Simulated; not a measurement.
MgSe: the effect of functional

MgSe:

```
Se Mg
1.0
     4.24942    0.00000    0.00000
    -2.12471    3.68011    0.00000
     0.00000    0.00000    6.86186
Se Mg
2 2
Direct
  0.33333 0.66667 0.37669
  0.66667 0.33333 0.87669
  0.33333 0.66667 0.99831
  0.66667 0.33333 0.49831
```

The cell comes from a database or a generator and needn't be the stable form of this composition.

The cell isn't the ideal one: volume scaled by 1.02.

Alike in all runs:

* Program: an electronic-structure code
* Task: single point
* Potentials or basis: built-in PAW
* k mesh: 7 × 7 × 4
* Occupations: fermi-dirac, width 0.05 eV
* Spin: no spin polarisation

```csv
functional,cutoff,gap on the mesh (eV),pressure (GPa)
LDA,420 eV (not typed: the program's choice for these potentials),?,?
PBEsol,420 eV (not typed: the program's choice for these potentials),2.43,-1.1
r2SCAN,500 eV (not typed: the program's choice for these potentials),3.27,-0.9
```

Question: What does the run with functional LDA give?

Answer: gap on the mesh 2.31 eV; pressure -2.6 GPa.

Caveats: odd divisions of the mesh miss points on the zone boundary, where band edges often lie, so the gap on the mesh can be too wide; the PAW data sets come from PBE, with cores solved anew for the run's functional, which leaves a small shift of forces and pressure.

Runs at the PBE level aren't shown here.

Wall times with 4 atoms in the input: PBEsol single point, 3.6 s; LDA single point, 5.9 s; r2SCAN single point, 8.8 s. They ran on one thread of Intel Xeon at 2.3 GHz. The times give a sense of scale, and aren't a controlled comparison. The hosts were shared with other jobs. The program was a development build.
